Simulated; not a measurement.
**LiAg: what symmetry allows forces and stress to be**

```yaml
crystal:
  lattice:
    - [3.11259, 0.00000, 0.00000]
    - [0.00000, 3.14760, 0.00000]
    - [0.00000, 0.00000, 3.17263]
  atoms:
    - { symbol: Li, position: [0.98106, 0.00000, 0.00000] }
    - { symbol: Ag, position: [0.51894, 0.50000, 0.50000] }
```

Level of theory: DFT PBEsol, scalar-relativistic, plane waves, PAW.

Settings: cutoff 420 eV, Γ-centred mesh 12×12×12 on the computed 2-atom cell, Gaussian smearing of 0.10 eV; no spin polarisation.

This distorted cell has space group Pmm2, with 4 operations.

Question: Without a calculation: in which directions can each atom feel a force?

Answer: A force must be left unchanged by every operation that keeps its atom in place, so it lies in the space that those operations leave fixed. Atoms that the group maps onto each other feel forces of one size.
```tsv
atom	site symmetry	operations at the site	equivalent to atom	allowed force (Cartesian)
Li1	mm2	4	1	along (1.00, 0.00, 0.00)
Ag2	mm2	4	2	along (1.00, 0.00, 0.00)
```

That leaves 2 independent force components of 6, tied by 1 condition that the forces sum to zero, so 1 remains. A relaxation in this cell that keeps the symmetry moves the atoms in these directions alone.

Question: And the stress tensor?

Answer: It must be invariant under the point group, which leaves 3 independent components: yz, xz, xy vanish.

Question: Do the computed values obey this?

Answer: Yes. Forces (eV/Å):
```
Li1  0.287  0.000  0.000
Ag2 -0.287  0.000  0.000
```

Stress (GPa, compression positive, xx yy zz yz xz xy): -1.93 -1.34 -1.11 0.00 0.00 0.00. The program imposes the same operations on density, forces and stress, so this confirms the analysis and is no independent test of the calculation.

The PBEsol single point behind this (2 atoms in its input) needed 22 s of wall time on one thread (processor not recorded). Launch command: `dft run input.yaml --threads 1 --pin off --max-ram 1331MiB --backend cpu --events-out ev --progress --plain --runs-dir out`. The program was a development build.
